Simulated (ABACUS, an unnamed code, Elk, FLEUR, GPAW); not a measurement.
# KCl: energy against volume and a worked fit

Symmetry: Fm-3m, No. 225, cubic system. Conventional cell: a = 6.293 Å, b = 6.293 Å, c = 6.293 Å, α = 90.00°, β = 90.00°, γ = 90.00°. K (site symmetry m-3m) is surrounded by 6 Cl at 3.15 Å. Around Cl (site symmetry m-3m) lie 6 K at 3.15 Å.

The cell was scaled at fixed shape and fractions and run with Elk, all-electron APW+lo, large basis; PBE, k mesh 7 × 7 × 7 on the cell of 2 atoms, fermi-dirac occupations of 0.05 eV, no spin polarisation, no spin-orbit coupling. Energies are those that the program minimises, any entropy of the smearing included.

```tsv
V (Å³/atom)	energy over the lowest row (meV/atom)
29.2819	19.640
29.9049	12.243
30.5279	6.782
31.1509	?
31.7739	0.852
32.3969	0.000
33.0200	0.415
```

**Question.** Fit the third-order Birch-Murnaghan form, give V0, B0 and B′, and predict the energy left open.

**Answer.** With y = (V0/V)^(2/3), E = E0 + (9 V0 B0/16) [(y - 1)³ B′ + (y - 1)² (6 - 4y)]. Least squares through the rows shown give V0 = 32.4956 Å³/atom, E0 = -0.003 meV, B0 = 16.15 GPa (1 eV/Å³ = 160.218 GPa) and B′ = 4.88, with a largest miss of 0.012 meV. At V = 31.1509 the form with these constants gives 3.044 meV; the run gave 3.043 meV an atom. Other set-ups at this level, from all their volumes (Å³/atom, GPa): ABACUS, PseudoDojo NC SR 0.4.1 PBE standard, plane waves: V0 32.466, B0 16.27; the unnamed code, unnamed-code PAW (earlier soft set): V0 32.490, B0 16.25; FLEUR, all-electron, FLAPW: V0 32.493, B0 16.35; GPAW, GPAW PAW data sets (gpaw-data 1.2.1): V0 32.477, B0 15.7. Measured volume: 31.15 Å³/atom at 298.15 K (a printed reference work), so the fit lies +4.3 % from it. The runs are for a static lattice.

Wall times with 2 atoms in the input, where recorded: PBE equation of state in the unnamed code, 6.4 s on one thread. The times give a sense of scale. The hosts were shared, and the unnamed code was a development build.
